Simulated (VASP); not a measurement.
# YNi2P2 (I4/mmm) in VASP: settings compared

One crystal, YNi2P2, is run at these levels: LDA, PBE; tasks: relaxation of cell and atoms, single point.

Everything below comes from runs of VASP 6.6.1. Logs are shortened: lines on timing, memory, paths and dates and some standing lists are left out, and cuts for length are marked.

## Step 1: Starting point

It takes space group I4/mmm (No. 139, tetragonal). The conventional cell has a = 3.859 Å, b = 3.859 Å, c = 9.332 Å, α = 90.00°, β = 90.00°, γ = 90.00°. Around Y (site symmetry 4/mmm) lie 8 P at 2.97 Å and 8 Ni at 3.03 Å. Ni (site symmetry -4m2) is surrounded by 4 P at 2.25 Å. Around P (site symmetry 4mm) lie 4 Ni at 2.25 Å and 1 P at 2.33 Å.

## Step 2: Relaxation of cell and atoms, LDA, collinear spin, ferromagnetic start, target pressure 30 GPa, at which the enthalpy is minimised

File INCAR:

```
SYSTEM = YNi2P2
PREC     = Accurate       ! precision mode
ENCUT    = 600            ! plane-wave cutoff, eV
EDIFF    = 1E-7           ! SCF threshold, eV
ISMEAR   = -1             ! smearing method
SIGMA    = 0.05           ! smearing width, eV
LREAL    = .False.        ! projectors in reciprocal space
LASPH    = .True.         ! aspherical terms in the spheres
NELM     = 100            ! most SCF steps
ALGO     = Normal         ! electronic algorithm
ISIF     = 3              ! what is computed and relaxed
LWAVE    = .False.        ! write WAVECAR
LCHARG   = .False.        ! write CHGCAR
ISPIN    = 2              ! spin polarisation
MAGMOM   = 0 1 1 0 0      ! initial moments
LORBIT   = 11             ! projections on sites
LMAXMIX  = 4              ! l up to which the mixer works
GGA      = CA             ! functional
IBRION   = 2              ! ionic algorithm
NSW      = 60             ! ionic steps
EDIFFG   = -0.02          ! ionic threshold
PSTRESS  = 300
```

File KPOINTS:

```
regular mesh
0
Gamma
  7 7 7
  0 0 0
```

File POSCAR:

```
YNi2P2
1.0
   -1.9295000000      1.9295000000      4.6660000000
    1.9295000000     -1.9295000000      4.6660000000
    1.9295000000      1.9295000000     -4.6660000000
Y Ni P
1 2 2
Direct
    0.0000000000      0.0000000000      0.0000000000
    0.2500000000      0.7500000000      0.5000000000
    0.7500000000      0.2500000000      0.5000000000
    0.6250000000      0.6250000000      0.0000000000
    0.3750000000      0.3750000000      0.0000000000
```

Potentials or basis: VASP PAW LDA potentials, release 64 (Y_sv, Ni, P).

Run with:

```
$ cat potpaw_LDA.64/Y_sv/POTCAR potpaw_LDA.64/Ni/POTCAR potpaw_LDA.64/P/POTCAR > POTCAR
$ mpirun -np 1 vasp_std > vasp.out
```

OUTCAR:

```text
SYSTEM = YNi2P2
   PREC = Accurate
   ENCUT = 600
   EDIFF = 1E-7
   ISMEAR = -1
   LREAL = .False.
   LASPH = .True.
   NELM = 100
   ISIF = 3
   ISPIN = 2
   LORBIT = 11
   GGA = CA
   IBRION = 2
   NSW = 60
   EDIFFG = -0.02
   PSTRESS = 300

 ion  position               nearest neighbor table
   1  0.000  0.000  0.000-   4 2.97   4 2.97   4 2.97   5 2.97   4 2.97   5 2.97   5 2.97   5 2.97
                             2 3.03   3 3.03   3 3.03   2 3.03   3 3.03   2 3.03   2 3.03   3 3.03
   2  0.250  0.750  0.500-   5 2.25   4 2.25   5 2.25   4 2.25   3 2.73   3 2.73   3 2.73   3 2.73
                             1 3.03   1 3.03   1 3.03   1 3.03
   3  0.750  0.250  0.500-   5 2.25   4 2.25   5 2.25   4 2.25   2 2.73   2 2.73   2 2.73   2 2.73
                             1 3.03   1 3.03   1 3.03   1 3.03
   4  0.625  0.625  0.000-   2 2.25   3 2.25   2 2.25   3 2.25   5 2.33   1 2.97   1 2.97   1 2.97
                             1 2.97   1 3.50
   5  0.375  0.375  0.000-   2 2.25   3 2.25   2 2.25   3 2.25   4 2.33   1 2.97   1 2.97   1 2.97
                             1 2.97   1 3.50

  LATTYP: Found a body centered tetragonal cell.
 ALAT       =     3.8590000000
 C/A-ratio  =     2.4182430682

  Lattice vectors:

 A1 = (  -1.9295000000,   1.9295000000,   4.6660000000)
 A2 = (   1.9295000000,  -1.9295000000,   4.6660000000)
 A3 = (   1.9295000000,   1.9295000000,  -4.6660000000)

Analysis of symmetry for initial positions (statically):
=====================================================================
 Subroutine PRICEL returns:
 Original cell was already a primitive cell.

 Routine SETGRP: Setting up the symmetry group for a
 body centered tetragonal supercell.

 Subroutine GETGRP returns: Found 16 space group operations
 (whereof 16 operations were pure point group operations)
 out of a pool of 16 trial point group operations.

The static configuration has the point symmetry D_4h.

Analysis of symmetry for dynamics (positions and initial velocities):
=====================================================================
 Subroutine PRICEL returns:
 Original cell was already a primitive cell.

 Routine SETGRP: Setting up the symmetry group for a
 body centered tetragonal supercell.

 Subroutine GETGRP returns: Found 16 space group operations
 (whereof 16 operations were pure point group operations)
 out of a pool of 16 trial point group operations.

The dynamic configuration has the point symmetry D_4h.

Analysis of structural, dynamic, and magnetic symmetry:
=====================================================================
 Subroutine PRICEL returns:
 Original cell was already a primitive cell.

 Routine SETGRP: Setting up the symmetry group for a
 body centered tetragonal supercell.

 Subroutine GETGRP returns: Found 16 space group operations
 (whereof 16 operations were pure point group operations)
 out of a pool of 16 trial point group operations.

The overall configuration has the point symmetry D_4h.

 Subroutine INISYM returns: Found 16 space group operations
 (whereof 16 operations are pure point group operations),
 and found     1 'primitive' translations

----------------------------------------------------------------------------------------

                                     Primitive cell

  volume of cell :      69.4855

  direct lattice vectors                    reciprocal lattice vectors
    -1.929500000  1.929500000  4.666000000     0.000000000  0.259134491  0.107158165
     1.929500000 -1.929500000  4.666000000     0.259134491  0.000000000  0.107158165
     1.929500000  1.929500000 -4.666000000     0.259134491  0.259134491  0.000000000

  length of vectors
     5.405321128  5.405321128  5.405321128     0.280416755  0.280416755  0.366471511

  position of ions in fractional coordinates (direct lattice)
     0.000000000  0.000000000  0.000000000
     0.250000000  0.750000000  0.500000000
     0.750000000  0.250000000  0.500000000
     0.625000000  0.625000000  0.000000000
     0.375000000  0.375000000  0.000000000

  ion indices of the primitive-cell ions
   primitive index   ion index
                 1           1
                 2           2
                 3           3
                 4           4
                 5           5

----------------------------------------------------------------------------------------

 KPOINTS: regular mesh

Automatic generation of k-mesh.
 Grid dimensions read from file:
 generate k-points for:    7    7    7

 Generating k-lattice:

  Cartesian coordinates                     Fractional coordinates (reciprocal lattice)
     0.000000000  0.037019213  0.015308309     0.142857143  0.000000000  0.000000000
     0.037019213  0.000000000  0.015308309     0.000000000  0.142857143  0.000000000
     0.037019213  0.037019213  0.000000000     0.000000000  0.000000000  0.142857143

  Length of vectors
     0.040059536  0.040059536  0.052353073

  Shift w.r.t. Gamma in fractional coordinates (k-lattice)
     0.000000000  0.000000000  0.000000000

 Subroutine IBZKPT returns following result:
 ===========================================

 Found     40 irreducible k-points:

 Following reciprocal coordinates:
            Coordinates               Weight
  0.000000  0.000000  0.000000      1.000000
  0.142857  0.000000  0.000000      8.000000
  0.285714  0.000000  0.000000      8.000000
  0.428571 -0.000000  0.000000      8.000000
  0.142857  0.142857  0.000000      8.000000
  0.285714  0.142857  0.000000     16.000000
[... 16 lines left out ...]
 -0.142857  0.285714  0.142857      8.000000
 -0.428571  0.428571  0.142857      8.000000
 [... further k-points ...]
   k-points           NKPTS =     40   k-points in BZ     NKDIM =     40   number of bands    NBANDS=     25
   number of dos      NEDOS =    301   number of ions     NIONS =      5
   total plane-waves  NPLWV = 110592
   dimension x,y,z NGX =    48 NGY =   48 NGZ =   48
   dimension x,y,z NGXF=    96 NGYF=   96 NGZF=   96
   ions per type =               1   2   2
   NGX,Y,Z   is equivalent  to a cutoff of  14.76, 14.76, 14.76 a.u.
   NGXF,Y,Z  is equivalent  to a cutoff of  29.53, 29.53, 29.53 a.u.
 SYSTEM =  YNi2P2
   PREC   = accura    normal or accurate (medium, high low for compatibility)
   ISTART =      0    job   : 0-new  1-cont  2-samecut
   ICHARG =      2    charge: 1-file 2-atom 10-const
   ISPIN  =      2    spin polarized calculation?
   LNONCOLLINEAR =      F non collinear calculations
   LSORBIT =      F    spin-orbit coupling
   LASPH  =      T    aspherical Exc in radial PAW
   ENCUT  =  600.0 eV  44.10 Ry    6.64 a.u.  10.80 10.80 10.80*2*pi/ulx,y,z
   NELM   =    100;   NELMIN=  2; NELMDL= -5     # of ELM steps
   EDIFF  = 0.1E-06   stopping-criterion for ELM
   LREAL  =      F    real-space projection
   EDIFFG = -.2E-01   stopping-criterion for IOM
   NSW    =     60    number of steps for IOM
   IBRION =      2    ionic relax: 0-MD 1-quasi-New 2-CG
   NFREE  =      1    steps in history (QN), initial steepest desc. (CG)
   ISIF   =      3    stress and relaxation
   ISYM   =      2    0-nonsym 1-usesym 2-fastsym
   POTIM  = 0.5000    time-step for ionic-motion
   TEBEG  =    0.0;   TEEND  =   0.0 temperature during run
   PSTRESS=  300.0 pullay stress
   NELECT =      41.0000    total number of electrons
   NUPDOWN=      -1.0000    fix difference up-down
   EMIN   =  10.00;   EMAX   =-10.00  energy-range for DOS
   EFERMI =   0.00;   METHOD = LEGACY
   ISMEAR =    -1;   SIGMA  =   0.05  broadening in eV -4-tet -1-fermi 0-gaus
   EFERMI_NEDOS =   21; number of points for ismear=-14 and -15
   IALGO  =     38    algorithm
   IMIX   =      4    mixing-type and parameters
     AMIX     =   0.40;   BMIX     =  1.00
     AMIX_MAG =   1.60;   BMIX_MAG =  1.00
  volume/ion in A,a.u.               =      13.90        93.78
  Fermi-wavevector in a.u.,A,eV,Ry     =   1.373108  2.594798 25.652771  1.885425
  Thomas-Fermi vector in A             =   2.498655
   LORBIT       =     11    0 simple, 1 ext, 2 COOP (PROOUT), +10 PAW based schemes
   GGA     = CA    functional components
   LHFCALC =     F    Hartree Fock is set to
   AEXX    =    0.0000 exact exchange contribution
   IVDW    =     0    specifies the selected vdW correction
   LEPSILON=     F    determine dielectric tensor
   LRPA    =     F    only Hartree local field effects (RPA)
 conjugate gradient relaxation of ions
 spin polarized calculation
  energy-cutoff  :      600.00
  volume of cell :       69.49
 maximum number of plane-waves:      2330
 NGX is ok and might be reduce to    48
   NGX = 21   NGY = 21   NGZ = 21

--------------------------------------- Ionic step        1  -------------------------------------------

 number of electron      41.0000006 magnetization      -0.0027838

 number of electron      41.0000006 magnetization       0.0000211

 Free energy of the ion-electron system (eV)
  ---------------------------------------------------
  ext. energy  EPLUGINS =         0.00000000
  ---------------------------------------------------
  free energy    TOTEN  =       -37.96084042 eV

  energy without entropy =      -37.94922755  energy(sigma->0) =      -37.95503398

 E-fermi :   9.0322     XC(G=0): -12.2463

 val. band max:        8.9980062645   @ k =   0.2857   0.0000   0.0000
 cond. band min:       9.0457481788   @ k =  -0.4286  -0.4286   0.4286
 fundamental gap:      0.0477419143
 Fermi energy:         9.0321898322

 spin component 1

 k-point     1 :       0.0000    0.0000    0.0000
  band No.  band energies     occupation
      1     -33.2229      1.00000
      2     -13.4399      1.00000
      3     -13.3769      1.00000
      4     -13.3769      1.00000
      5      -5.0252      1.00000
      6      -1.0386      1.00000
[... 1461 lines left out ...]
  energy  without entropy=      -37.5423292552  energy(sigma->0) =      -37.54754527

  enthalpy is  TOTEN    =       -26.3324468373 eV   P V=       11.2203144438

[... ionic steps 4 to 8 ...]

--------------------------------------- Ionic step        9  -------------------------------------------

 number of electron      41.0000002 magnetization      -0.0000001

 number of electron      41.0000002 magnetization       0.0000001
[... 83 lines left out ...]
 number of electron      41.0000002 magnetization       0.0000003

 number of electron      41.0000002 magnetization      -0.0000003

 Free energy of the ion-electron system (eV)
  ---------------------------------------------------
  ext. energy  EPLUGINS =         0.00000000
  ---------------------------------------------------
  free energy    TOTEN  =       -37.35761009 eV

  energy without entropy =      -37.34637698  energy(sigma->0) =      -37.35199354

 E-fermi :  11.2305     XC(G=0): -13.1255

 val. band max:       11.2112124104   @ k =  -0.4286   0.1429   0.0000
 cond. band min:      11.2307852389   @ k =  -0.2857   0.4286   0.2857
 fundamental gap:      0.0195728285
 Fermi energy:        11.2304668697

 spin component 1

 k-point     1 :       0.0000    0.0000    0.0000
  band No.  band energies     occupation
      1     -30.4252      1.00000
      2     -10.8311      1.00000
      3     -10.6881      1.00000
      4     -10.6881      1.00000
      5      -4.0876      1.00000
      6       0.6692      1.00000
[... 1375 lines left out ...]
  energy  without entropy=      -37.3463769836  energy(sigma->0) =      -37.35199354

  enthalpy is  TOTEN    =       -26.3950717163 eV   P V=       10.9625383779

 reached required accuracy - stopping structural energy minimisation

 total charge

# of ion       s       p       d       f       tot
--------------------------------------------------
    1        2.194   6.580   1.470   0.101  10.345
    2        0.543   0.800   8.638   0.000   9.981
    3        0.543   0.800   8.638   0.000   9.981
    4        0.996   1.593   0.000   0.000   2.589
    5        0.996   1.593   0.000   0.000   2.589
--------------------------------------------------
tot          5.273  11.366  18.746   0.101  35.485

 magnetization (x)

# of ion       s       p       d       f       tot
--------------------------------------------------
    1       -0.000  -0.000  -0.000  -0.000  -0.000
    2        0.000   0.000   0.000   0.000   0.000
    3        0.000   0.000   0.000   0.000   0.000
    4        0.000   0.000   0.000   0.000   0.000
    5        0.000   0.000   0.000   0.000   0.000
--------------------------------------------------
tot         -0.000   0.000   0.000  -0.000   0.000
```

Run time: 29 min. Hardware: 1 thread of Intel Xeon 6975P-C (Granite Rapids), shared host; peak memory 0.44 GiB.

Results:

- Free energy: -37.3576 eV
- Relaxed volume: 11.71 Å³/atom
- Relaxed cell: a = 5.138 Å, b = 5.138 Å, c = 5.138 Å, α = 138.67°, β = 138.67°, γ = 59.88°
- Space group after relaxing (to 0.05 Å): I4/mmm (No. 139)
- Energy change on relaxing (the enthalpy is what falls): +120.6 meV/atom
- Ionic steps: 11
- Pressure after relaxing: 30.0 GPa
- Largest force after relaxing: 0.009 eV/Å
- Band gap on the k mesh: none (metal or under the smearing width)
- Net moment: 0.00 μB per cell
- Valence electrons inside the program's atomic spheres: Y 10.35; Ni 9.98; P 2.59

Forces on the atoms (eV/Å):
```
Y    0.000  0.000  0.000
Ni   0.000  0.000  0.000
Ni   0.000  0.000  0.000
P    0.000  0.000 -0.009
P    0.000  0.000  0.009
```

Step by step:
| step | energy change (eV) | largest force (eV/Å) | pressure (GPa) | volume (Å³) |
| --- | --- | --- | --- | --- |
| 1 | 0.0000 | 0.0288 | -6.67 | 69.49 |
| 2 | 11.6200 | 5.5345 | 231.37 | 42.16 |
| 3 | 0.4081 | 0.9405 | 24.49 | 59.92 |
| 4 | 0.5296 | 1.0426 | 28.18 | 59.18 |
| 5 | 0.5925 | 1.0920 | 29.98 | 58.84 |
| 6 | 0.6330 | 0.4547 | 30.45 | 58.46 |
| 7 | 0.6065 | 0.0246 | 30.19 | 58.56 |
| 8 | 0.5883 | 0.0038 | 29.65 | 58.63 |
| 9 | 0.5793 | 0.0103 | 29.32 | 58.68 |
| 10 | 0.6504 | 0.0439 | 31.30 | 58.30 |
| 11 | 0.6032 | 0.0085 | 29.99 | 58.55 |

Final structure:
```xyz
5
Lattice="-1.8132 1.8132 4.4521 1.8132 -1.8132 4.4521 1.8132 1.8132 -4.4521" Properties=species:S:1:pos:R:3 pbc="T T T"
Y     0.0000    0.0000    0.0000
Ni    1.8132    0.0000    2.2261
Ni    0.0000    1.8132    2.2261
P     0.0000    0.0000    5.5252
P     0.0000    0.0000    3.3791
```

Levels at points of the mesh, in eV from the Fermi level:
Spin up:
```tsv
k point	band 18	band 19	band 20	band 21	band 22	band 23
(0.00, 0.00, 0.00)	-2.24	-1.80	-1.18	0.11	0.11	2.61
```
Spin down:
```tsv
k point	band 18	band 19	band 20	band 21	band 22	band 23
(0.00, 0.00, 0.00)	-2.24	-1.80	-1.18	0.11	0.11	2.61
```

Caveat: the cell is relaxed towards a set pressure, so the enthalpy falls and the energy may rise; the volume moved by over 15 % at a fixed basis, so the end points are rough. Zero-point motion and thermal expansion aren't in these numbers.

## Step 3: Single point, PBE, collinear spin, ferromagnetic start

File INCAR:

```
SYSTEM = YNi2P2
PREC = Accurate
ENCUT = 500
EDIFF = 1E-6
ISMEAR = 0
SIGMA = 0.1
LREAL = .FALSE.
LASPH = .TRUE.
NELM = 150
ALGO = Normal
ISIF = 2
LWAVE = .FALSE.
LCHARG = .FALSE.
ISPIN = 2
MAGMOM = 0 1 1 0 0
LORBIT = 11
LMAXMIX = 4
GGA = PE
NBANDS = 32
```

File KPOINTS:

```
regular mesh
0
G
  10 10 10
  0 0 0
```

File POSCAR:

```
YNi2P2
5.4053
   -0.356964460807      0.356964460807      0.863226832923
    0.356964460807     -0.356964460807      0.863226832923
    0.356964460807      0.356964460807     -0.863226832923
Y Ni P
1 2 2
Direct
    0.0000000000      0.0000000000      0.0000000000
    0.2500000000      0.7500000000      0.5000000000
    0.7500000000      0.2500000000      0.5000000000
    0.6250000000      0.6250000000      0.0000000000
    0.3750000000      0.3750000000      0.0000000000
```

Potentials or basis: VASP PAW PBE potentials, release 64 (Y_sv, Ni, P).

Run with:

```
$ cat potpaw_PBE.64/Y_sv/POTCAR potpaw_PBE.64/Ni/POTCAR potpaw_PBE.64/P/POTCAR > POTCAR
$ mpirun -np 1 vasp_std > vasp.out
```

Run time: 6.5 min. Hardware: 1 thread of AMD EPYC 9R45 (Zen 5), shared host; peak memory 0.51 GiB.

It converged, with:

```
Free energy                                           : -33.2914 eV
Pressure                                              : 3.3 GPa
Largest force                                         : 0.335 eV/Å
Band gap on the k mesh                                : none (metal or under the smearing width)
Net moment                                            : 0.00 μB per cell
Valence electrons inside the program's atomic spheres : Y 9.71; Ni 9.59; P 2.47
```

Forces in eV/Å, atoms in the order of the input:
```
Y    0.000  0.000  0.000
Ni   0.000  0.000  0.000
Ni   0.000  0.000  0.000
P    0.000  0.000 -0.335
P    0.000  0.000  0.335
```

Stress tensor (GPa, compression positive):
```
3.36 0.00 0.00
0.00 3.36 0.00
0.00 0.00 3.16
```

Levels at points of the mesh, in eV from the Fermi level:
Spin up:
```csv
k point,band 17,band 18,band 19,band 20,band 21,band 22,band 23,band 24,band 25,band 26
"(0.00, 0.00, 0.00)",-1.84,-1.76,-1.24,-1.01,0.19,0.19,2.49,3.15,3.31,3.61
"(0.50, 0.00, 0.00)",-2.32,-1.98,-1.12,0.08,0.49,0.98,2.10,2.23,3.04,3.74
"(0.50, 0.50, 0.00)",-2.09,-2.04,-2.01,-0.90,-0.76,0.87,3.51,3.54,4.00,4.54
"(0.50, 0.50, 0.50)",-1.54,-1.27,-1.01,0.05,1.40,1.86,1.86,2.25,2.31,3.21
```
Spin down:
```tsv
k point	band 19	band 20	band 21	band 22	band 23	band 24
(0.00, 0.00, 0.00)	-1.24	-1.01	0.19	0.19	2.49	3.15
(0.50, 0.00, 0.00)	-1.12	0.07	0.49	0.98	2.10	2.23
(0.50, 0.50, 0.00)	-2.01	-0.90	-0.76	0.87	3.51	3.54
(0.50, 0.50, 0.50)	-1.01	0.05	1.40	1.86	1.86	2.25
```

Caveat: the cell's inner coordinates are idealised or old, which leaves forces on the atoms.

## Step 4: The reference run

An earlier run on the cell as given: functional PBE; potentials or basis VASP PAW PBE potentials, release 64 (Y_sv, Ni, P); cutoff 520 eV; k mesh 10 × 10 × 10; occupations fermi-dirac, width 0.05 eV; collinear spin, ferromagnetic start; starting moments [0.0, 1.0, 1.0, 0.0, 0.0] μB.

- Pressure: 3.3 GPa
- Largest force: 0.337 eV/Å
- Band gap on the k mesh: none (metal or under the smearing width)
- Net moment: 0.00 μB per cell
- Valence electrons inside the program's atomic spheres: Y 9.71; Ni 9.59; P 2.47

## Step 5: Summary

```csv
task,level,potentials or basis,cell,k mesh,cutoff (eV),smearing,target pressure,gap on the mesh (eV),pressure (GPa),moment (μB),largest force (eV/Å)
relaxation of cell and atoms,LDA,"VASP PAW LDA potentials, release 64 (Y_sv, Ni, P)",relaxed to 30 GPa,7 × 7 × 7,600,fermi-dirac 0.05 eV,30 GPa,none,30.0,0.00,0.01
single point,PBE,"VASP PAW PBE potentials, release 64 (Y_sv, Ni, P)",as given,10 × 10 × 10,500,gaussian 0.1 eV,-,none,3.3,0.00,0.34
single point,PBE,"VASP PAW PBE potentials, release 64 (Y_sv, Ni, P)",as given,10 × 10 × 10,520,fermi-dirac 0.05 eV,-,none,3.3,0.00,0.34
```

Alike in all rows: spin collinear, ferromagnetic start.

Caveats: the cell's inner coordinates are idealised or old, which leaves forces on the atoms (some runs); the cell is relaxed towards a set pressure, so the enthalpy falls and the energy may rise (some runs); the volume moved by over 15 % at a fixed basis, so the end points are rough (some runs).

Absolute energies hang on the potentials; compare differences alone.
